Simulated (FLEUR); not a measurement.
HfS2: band structure with PBE

**Measured values to compare with.**

“Stress-Tuned Optical Transitions in Layered 1T-MX2 (M=Hf, Zr, Sn; X=S, Se) Crystals”, 2022, pmc:9565717 quotes, for a bulk crystal of HfS2: band gap 1.96 eV (indirect).

HfS2:

```
CELL_PARAMETERS angstrom
3.63966 0.00000 0.00000
-1.81983 3.15204 0.00000
0.00000 0.00000 6.05556
ATOMIC_POSITIONS crystal
Hf 0.00000 0.00000 0.00000
S 0.33333 0.66667 0.23605
S 0.66667 0.33333 0.76395
```

The cell is a database's computed one.

- Program: FLEUR MaX-R8.1 (patched build s14)
- Task: band structure
- Functional: PBE
- Potentials or basis: all-electron
- Basis: FLAPW
- Kmax: 4 1/bohr
- k mesh: 8 × 8 × 5
- Occupations: fermi-dirac, width 0.05 eV
- Spin: no spin polarisation
- inpgen profile: fast
- Gmax: 20 1/bohr
- Muffin-tin radii: Hf 2.59, S 1.85 bohr
- lmax: Hf 7, S 5
- Local orbitals a species: Hf 4, S 4
- Max iterations: 60
- Mixing factor: 0.05
- Mixer: Anderson
- Mixer history: 15
- Density convergence: 1e-05 me/bohr^3

The band gap on the k mesh is 1.20 eV, indirect (least direct gap 1.92 eV) and the band gap along the path is 1.17 eV, indirect (least direct gap 1.97 eV). The valence electrons inside the program's atomic spheres are Hf 23.85; S 3.42 (radii Hf 2.59, S 1.85 bohr).

Levels at the corners of the path, in eV from the valence-band top:
| point | band 17 | band 18 | band 19 | band 20 | band 21 | band 22 |
| --- | --- | --- | --- | --- | --- | --- |
| Γ | -0.06 | -0.04 | -0.04 | 2.02 | 2.02 | 2.69 |
| M | -2.39 | -1.75 | -1.24 | 1.32 | 4.06 | 4.06 |
| K | -2.03 | -2.03 | -1.63 | 2.62 | 3.74 | 3.74 |
| Γ | -0.06 | -0.04 | -0.04 | 2.02 | 2.02 | 2.69 |
| A | -1.59 | -0.12 | -0.12 | 1.99 | 1.99 | 2.95 |
| L | -2.28 | -1.06 | -0.91 | 1.17 | 4.05 | 4.10 |
| H | -2.03 | -1.76 | -1.76 | 2.78 | 3.45 | 3.45 |
| A | -1.59 | -0.12 | -0.12 | 1.99 | 1.99 | 2.95 |
| L | -2.28 | -1.06 | -0.91 | 1.17 | 4.05 | 4.10 |
| M | -2.39 | -1.75 | -1.24 | 1.32 | 4.06 | 4.06 |
| K | -2.03 | -2.03 | -1.63 | 2.62 | 3.74 | 3.74 |
| H | -2.03 | -1.76 | -1.76 | 2.78 | 3.45 | 3.45 |

Core levels (eV from the Fermi level):
| atom | levels |
| --- | --- |
| 1 Hf | 1s1/2 -65196.8, 2s1/2 -11138.7, 2p1/2 -10637.0, 2p3/2 -9445.0, 3s1/2 -2534.1, 3p1/2 -2312.0, 3p3/2 -2056.5, 4s1/2 -506.6, 3d3/2 -1681.0, 3d5/2 -1625.3, 4p1/2 -415.7, 4p3/2 -357.2, 4d3/2 -207.8, 4d5/2 -197.1 |
| 2 S | 1s1/2 -2398.2, 2s1/2 -204.4, 2p1/2 -150.0, 2p3/2 -148.7 |
| 3 S | 1s1/2 -2398.2, 2s1/2 -204.4, 2p1/2 -150.0, 2p3/2 -148.7 |

Wall time 51 s on 1 thread of Intel(R) Xeon(R) 6975P-C (Granite Rapids), with other jobs on the host, peak memory 0.09 GiB.

A measured gap of HfS2 is 1.96 eV (indirect; quoted in “Stress-Tuned Optical Transitions in Layered 1T-MX2 (M=Hf, Zr, Sn; X=S, Se) Crystals”, 2022, pmc:9565717); the calculated 1.17 eV misses it by -0.79 eV. Spin-orbit coupling on Hf is left out. The value is that of PBE, without temperature or zero-point motion. Semilocal functionals fall short of measured gaps as a rule. The cell is a database's relaxed one, not the measured one, which moves gaps too.

Caveat: spin-orbit coupling is left out, which moves the levels of the heavy elements.
